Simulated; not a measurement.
# NaH: the effect of target pressure

Crystal: NaH.

```
CELL_PARAMETERS angstrom
0.00000 2.44000 2.44000
2.44000 0.00000 2.44000
2.44000 2.44000 0.00000
ATOMIC_POSITIONS crystal
Na 0.00000 0.00000 0.00000
H 0.50000 0.50000 0.50000
```

Alike in all runs:

```yaml
Program: an electronic-structure code
Task: relaxation of cell and atoms
Functional: PBEsol
Potentials_or_basis: all-electron LAPW, scalar-relativistic
Basis_error_allowed: 0.001 eV/atom
k_mesh: 9 × 9 × 9
Occupations: fermi-dirac, width 0.05 eV
Spin: no spin polarisation
```

Each run relaxes the cell or the atoms first.

| target pressure | relaxed volume (Å³/atom) | gap on the mesh (eV) |
| --- | --- | --- |
| 0 GPa | 13.74 | 3.92 |
| 5 GPa | 11.77 | 4.21 |
| 10 GPa | 10.62 | 4.42 |
| 20 GPa | 9.25 | 4.72 |
| 30 GPa | ? | ? |

Task: What does the run with target pressure 30 GPa give?

Result: Relaxed volume 8.39 Å³/atom; gap on the mesh 4.95 eV.

Worked out: In Murnaghan's law V^(-B') rises as a straight line in P. The other rows fit best with B' = 3.2, V0 = 13.73 Å³/atom and B0 = 25 GPa, which gives 8.40 Å³/atom at 30 GPa, against the run's 8.39. A parabola through the other rows of the gap on the mesh, of slope -0.0024 eV per GPa there, extrapolates to 4.80 eV, against the run's 4.95.

Caveats: an odd mesh through Γ misses points on the zone boundary, where band edges often lie; the volume moved by over 15 % (some runs).

Cost: 5 timed runs behind this (PBEsol cell relaxation; inputs of 2 atoms) took 3.7 to 6 s of wall time each (median 4.8 s), on one thread of Intel Xeon Platinum 8488C (Sapphire Rapids). Launch command: `dft run input.yaml --threads 1 --pin off --max-ram 3072MiB --backend cpu --events-out ev --progress --plain --runs-dir out`. The hosts were shared, and the program was a development build.
